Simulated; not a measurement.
Crystal: CrTe2.

```
CELL_PARAMETERS angstrom
3.86326 0.00000 0.00000
-1.93163 3.34568 0.00000
0.00000 0.00000 6.19955
ATOMIC_POSITIONS crystal
Te 0.66667 0.33333 0.74788
Te 0.33333 0.66667 0.25212
Cr 0.00000 0.00000 0.50000
```

The cell is a database's computed one.

| Item | Value |
| --- | --- |
| Program | unnamed code |
| Task | single point |
| Functional | PBEsol |
| Potentials or basis | built-in PAW |
| Cutoff | 420 eV (not typed: the program's choice for these potentials) |
| k mesh | 8 × 8 × 5 |
| Occupations | fermi-dirac, width 0.05 eV |
| Spin | collinear spin, ferromagnetic start |
| Starting moments | [0.0, 0.0, 3.0] μB |

On this cell: pressure -3.8 GPa; largest force 0.235 eV/Å; net moment 2.52 μB per cell; site moments Te -0.14; Cr +2.73 μB; band gap on the k mesh none (metal or under the smearing width).

The same run follows on a disturbed copy (atoms moved at random, drawn with an rms of 0.05 Å):

```
CELL_PARAMETERS angstrom
3.86326 0.00000 0.00000
-1.93163 3.34568 0.00000
0.00000 0.00000 6.19955
ATOMIC_POSITIONS crystal
Te 0.67804 0.34121 0.73929
Te 0.33787 0.66259 0.25176
Cr 0.01832 0.02131 0.50186
```

Task: What does the disturbed cell give?

Result: The energy (extrapolated to zero smearing) moves by +4.1 meV/atom; pressure -3.0 GPa; largest force 0.478 eV/Å; net moment 2.52 μB per cell; site moments Te -0.12, -0.13; Cr +2.68 μB; band gap on the k mesh none (metal or under the smearing width).

Forces on the atoms (eV/Å):
```
Te   0.001  0.114  0.103
Te   0.011  0.278  0.170
Cr  -0.012 -0.392 -0.272
```

Stress tensor (GPa, compression positive):
```
-3.41 -0.02 -0.03
-0.02 -3.04 -0.51
-0.03 -0.51 -2.45
```

Caveats: a cell with one magnetic atom can't hold antiferromagnetic order, which such compounds often take; the PAW data sets come from PBE, with cores solved anew for the run's functional, which leaves a small shift of forces and pressure; this functional lacks dispersion, which binds the layers, so the pressure and a relaxed spacing across them are unreliable (some runs).

Run times: of two timed runs behind this (PBEsol single point; inputs of 3 atoms), the shorter needed 7.4 s of wall time and the longer 47 s, on 2 threads of Arm Neoverse V2. Launch command: `dft run input.yaml --threads 2 --pin off --max-ram 5632MiB --backend cpu --events-out ev --progress --plain --runs-dir out`. The hosts were shared with other jobs. The program was a development build.
